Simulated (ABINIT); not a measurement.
Li2S:

```
S Li
1.0
     0.00000    2.84450    2.84450
     2.84450    0.00000    2.84450
     2.84450    2.84450    0.00000
S Li
1 2
Direct
  0.00000 0.00000 0.00000
  0.75000 0.75000 0.75000
  0.25000 0.25000 0.25000
```

Base run:

```yaml
Program: ABINIT 10.8.3 (patched build)
Functional: PBE
Potentials_or_basis: JTH PAW PBE v2.0
Cutoff: 544 eV
k_mesh: 8 × 8 × 8
Occupations: fermi-dirac, width 0.05 eV
Spin: no spin polarisation
```

Its results: band gap on the k mesh 3.38 eV, indirect (least direct gap 4.28 eV); pressure 0.0 GPa.

Task: The run is repeated on the same cell with these changes: functional from PBE to revPBE. What comes out?

Result: Band gap on the k mesh 3.50 eV, indirect (least direct gap 4.41 eV); pressure 1.5 GPa.

revPBE binds less tightly than PBE, so the same cell stands under more pressure.

Caveats: the PAW data sets were made with another functional, which shifts forces and pressure a little (some runs).

Wall time of the runs with 3 atoms in the input: revPBE band structure, 46 s; PBE band structure, 46 s. They ran on one thread of Arm Neoverse V1. Launch command: `abinit run.abi > log 2>&1`. Each time covers all that its run computed. The hosts were shared with other jobs, which can slow a run.
